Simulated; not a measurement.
Sensitivity of the gradients in Cs2LiIrC6N6 to the input

Cell: a computed structure from the Materials Project (it need not be an observed phase), taken as it stands.

```cif
data_Cs2LiIrC6N6
_symmetry_space_group_name_H-M 'Fm-3m'
_symmetry_Int_Tables_number 225
_cell_length_a 10.8597
_cell_length_b 10.8597
_cell_length_c 10.8597
_cell_angle_alpha 90.000
_cell_angle_beta 90.000
_cell_angle_gamma 90.000
loop_
_atom_site_label
_atom_site_type_symbol
_atom_site_symmetry_multiplicity
_atom_site_Wyckoff_symbol
_atom_site_fract_x
_atom_site_fract_y
_atom_site_fract_z
Cs Cs 8 c 0.7500 0.7500 0.7500
Li Li 4 b 0.5000 0.5000 0.5000
Ir Ir 4 a 0.0000 0.0000 0.0000
C C 24 e 0.1862 0.5000 0.5000
N N 24 e 0.7057 0.5000 0.5000
```

One atom of each set is listed; the run and its k-mesh use a cell of 16 atoms with edges of 7.68, 7.68, 7.68 Å.

Reference run. Level of theory: DFT, PBE, plane waves and PAW, scalar-relativistic, 420 eV cutoff, Γ-centred 5×5×5 k-points, Fermi–Dirac smearing 0.05 eV.

Q: The input is changed as follows: `total_charge`: not typed → -1; `scf.mixing.algorithm`: not typed → broyden; `scf.mixing.beta`: not typed → 0.2; `scf.mixing.ndim`: not typed → 2. What happens to V_zz (10²¹ V/m²) and η?

A: 

```
site  V_zz reference  η reference  V_zz changed  η changed
   C           -4.77         0.00         -4.68       0.00
   N           -7.43         0.00         -7.04       0.00
```

The largest change of V_zz is on N, from -7.43 to -7.04. In per cent, |V_zz| changes by -2 on C, -5 on N (all sites that start above 2). Sites without a gradient aren't listed. The changed cell holds a charge of -1 on a uniform background, so it isn't the neutral crystal. It has an odd number of electrons and no spin polarisation, so the extra carrier is shared by both spins and spread out, where a real one carries spin and can localise. The gap no longer holds the Fermi energy in the changed run, so its gradients also hang on the k-mesh and the smearing. SCF iterations: 8 and 17.

On the reference run: The largest force is 0.4 eV/Å, so the atoms aren't at the calculated equilibrium and relaxing them would move these values. Without spin–orbit coupling the gradients at and beside Ir can be off by some per cent, at some sites by more.

Of two timed runs behind this (inputs of 16 atoms), the shorter needed 30 s of wall time and the longer 41 s, on one thread of Arm Neoverse V1. Launch command: `dft run input.yaml --threads 1 --pin off --max-ram 2560MiB --backend cpu --events-out ev --progress --plain --runs-dir out`. The hosts were shared, so the times are rough. The program was a development build.
